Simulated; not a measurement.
Theory: DFT PBE, scalar-relativistic, plane waves, PAW, and for the lanthanide a 4f-in-core norm-conserving potential. Settings: cutoff 690 eV, Γ-centred meshes spaced at most about 0.3 Å⁻¹, and about 0.25 Å⁻¹ or finer for metals (2π included), Gaussian smearing. No spin polarisation.

Temperature and zero-point effects are left out.

Compare these two cells of TbZn, each relaxed at this level.

A.

```xyz
2
Lattice="3.5191 0.0000 0.0000 -1.7596 3.0477 0.0000 0.0000 0.0000 4.6158" Properties=species:S:1:pos:R:3 pbc="T T T"
Tb    0.0000    0.0000    0.0000
Zn    0.0000    2.0318    2.3079
```

B.

```xyz
2
Lattice="1.8141 1.0474 4.4335 -1.8141 1.0474 4.4335 0.0000 -2.0947 4.4335" Properties=species:S:1:pos:R:3 pbc="T T T"
Tb    0.0000    0.0000    6.6502
Zn    0.0000    0.0000    0.0000
```

Task: Which form is favoured at zero pressure, and by what margin per atom?

Result: B is lower, by 71 meV/atom. A has space group P-6m2 (No. 187), 24.8 Å³/atom and no gap on its mesh; B has the CuPt (L1_1) type, space group R-3m (No. 166), 25.3 Å³/atom and no gap. Counting all near atoms (those within 1.25 times the shortest distance at each site; a plus sign parts nearer from farther groups), A and B both have Tb 6+6, Zn 6+6. Both come from invented guesses. The lowest form computed isn't among them: it has the caesium chloride type, space group Pm-3m (No. 221), 22.8 Å³/atom, is reached from a cell as deposited in COD and lies 220 meV/atom below the best shown.

Cells relaxed within their symmetry can be saddle points. Some types were kept out of the candidates beforehand, so the set may lack a known form.

The lanthanide is trivalent by construction, without f bands, f moments or other valences.
